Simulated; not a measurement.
**NiSe: ab initio molecular dynamics**

Computed with DFT PBE, scalar-relativistic, plane waves, PAW. Cutoff 420 eV, shifted (0.0, 0.0, 0.5 steps) 3×3×2 k-points, Fermi–Dirac smearing of 0.05 eV. The mesh is coarse. No spin polarisation. A magnetic state may lie lower.

24 atoms, starting at 1.05 times the perfect crystal's volume (space group P6_3/mmc); Langevin thermostat at 500 K (friction 0.02 fs⁻¹), fixed cell; 31 steps of 3 fs. The run is short and not equilibrated. The crystal has no gap, and so coarse a mesh can leave errors of tens of meV/atom and of a GPa or more.

First frame:

```
CELL_PARAMETERS angstrom
0.00000 -6.51626 0.00000
5.64325 3.25813 0.00000
0.00000 0.00000 10.61106
ATOMIC_POSITIONS crystal
Ni 0.34760 0.68246 0.49975
Ni 0.24598 0.62850 0.96962
Ni 0.60809 0.36198 0.50379
Ni 0.78193 0.40570 0.00350
Ni 0.98181 0.01048 0.48596
Ni 0.98456 0.01589 0.99076
Ni 0.36508 0.59903 0.21569
Ni 0.29360 0.65524 0.74879
Ni 0.70070 0.32198 0.25455
Ni 0.62848 0.33194 0.74490
Ni 0.99920 0.05379 0.24057
Ni 0.92569 0.95450 0.72741
Se 0.32865 0.28389 0.09419
Se 0.28846 0.33697 0.62636
Se 0.69181 0.04239 0.12823
Se 0.65773 0.94944 0.60816
Se 0.00279 0.67047 0.15767
Se 0.01025 0.66639 0.59520
Se 0.65695 0.70328 0.35419
Se 0.69328 0.68253 0.89093
Se 0.94292 0.34472 0.41392
Se 0.01895 0.35045 0.85594
Se 0.32285 0.99510 0.35848
Se 0.38322 0.99779 0.86808
```

| Quantity | Value |
| --- | --- |
| Mean temperature over the second half | 600 K |
| Mean pressure over the second half (kinetic part included) | 0.1 GPa |
| Mean potential energy above the perfect crystal (relaxed, at volume ratio 1; besides heat the difference comes from the volume, 5 % larger; the free energy holds the electrons' entropy) | 121 meV/atom |
| Mean-square drift of Ni from first to last step (mean shift of all atoms removed) | 0.07 Å² |
| Mean-square drift of Se from first to last step (mean shift of all atoms removed) | 0.07 Å² |

Pair distribution functions g(r), second half of the run, up to half the cell's height:

| r (Å) | Ni-Ni | Ni-Se |
| --- | --- | --- |
| 2.05 | 0.0 | 0.0 |
| 2.15 | 0.0 | 0.3 |
| 2.25 | 0.0 | 1.4 |
| 2.35 | 0.4 | 4.8 |
| 2.45 | 1.6 | 5.6 |
| 2.55 | 1.3 | 3.7 |
| 2.65 | 0.4 | 3.7 |
| 2.75 | 2.1 | 1.9 |

Along the run (potential energy from its first value; pressure with the kinetic part):

| t (fs) | T (K) | ΔE_pot (meV/atom) | P (GPa) |
| --- | --- | --- | --- |
| 0.0 | 479 | 0.0 | 2.2 |
| 3.0 | 449 | 3.6 | 2.3 |
| 6.0 | 466 | 4.3 | 2.4 |
| 9.0 | 427 | 3.1 | 2.3 |
| 12.0 | 472 | 0.1 | 2.3 |
| 15.0 | 537 | -4.9 | 2.2 |
| 18.0 | 539 | -10.6 | 2.0 |
| 21.0 | 591 | -16.4 | 1.8 |
| 24.0 | 675 | -22.4 | 1.7 |
| 27.0 | 684 | -27.8 | 1.5 |
| 30.0 | 616 | -32.5 | 1.2 |
| 33.0 | 615 | -36.4 | 1.1 |
| 36.0 | 645 | -40.2 | 1.0 |
| 39.0 | 782 | -44.3 | 0.9 |
| 42.0 | 735 | -48.2 | 0.8 |
| 45.0 | 715 | -51.6 | 0.7 |
| 48.0 | 696 | -54.4 | 0.6 |
| 51.0 | 686 | -56.2 | 0.6 |
| 54.0 | 634 | -57.6 | 0.6 |
| 57.0 | 657 | -59.2 | 0.6 |
| 60.0 | 615 | -60.5 | 0.6 |
| 63.0 | 560 | -62.4 | 0.5 |
| 66.0 | 586 | -65.1 | 0.5 |
| 69.0 | 551 | -68.3 | 0.3 |
| 72.0 | 615 | -72.3 | 0.2 |
| 75.0 | 610 | -76.5 | 0.1 |
| 78.0 | 613 | -80.7 | -0.1 |
| 81.0 | 583 | -84.7 | -0.2 |
| 84.0 | 565 | -88.1 | -0.4 |
| 87.0 | 524 | -91.1 | -0.6 |
| 90.0 | 529 | -93.9 | -0.7 |
| 93.0 | 573 | -96.6 | -0.8 |

Cost: 1 run of about 74 core-minutes (earlier runs that led there not counted), on Arm Neoverse V1 (shared hosts).